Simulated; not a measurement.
Crystal: CdO2.

```
Cd O
1.0
     3.47623    0.00000    0.00000
    -1.73811    3.01050    0.00000
     0.00000    0.00000    4.14808
Cd O
1 2
Direct
  0.00000 0.00000 0.00000
  0.33333 0.66667 0.24422
  0.66667 0.33333 0.75578
```

The cell comes from a database or a generator and needn't be the stable form of this composition.

Base run:

```yaml
Program: an electronic-structure code
Functional: PBEsol
Potentials_or_basis: all-electron LAPW, non-relativistic
Cutoff: 311 eV (chosen from the basis error)
Basis_error_allowed: 0.002 eV/atom
k_mesh: 9 × 9 × 7
Occupations: fermi-dirac, width 0.05 eV
Spin: no spin polarisation
```

Its results: pressure -7.5 GPa; largest force 0.090 eV/Å.

Task: The run is repeated on the same cell with these changes: potentials or basis from all-electron LAPW, non-relativistic to all-electron PAW datasets made for the crystal. What comes out?

Result: Pressure -10.5 GPa; largest force 0.310 eV/Å.

Caveats: relativity is left out, which matters for the heavier elements (some runs).

The runs don't all hold the same shells in valence.

Run times: of two timed runs behind this (PBEsol band structure; inputs of 3 atoms), the shorter needed 9.5 s of wall time and the longer 16 s, on 2 threads of Arm Neoverse V2. The hosts were shared, so the times are rough. The program was a development build.
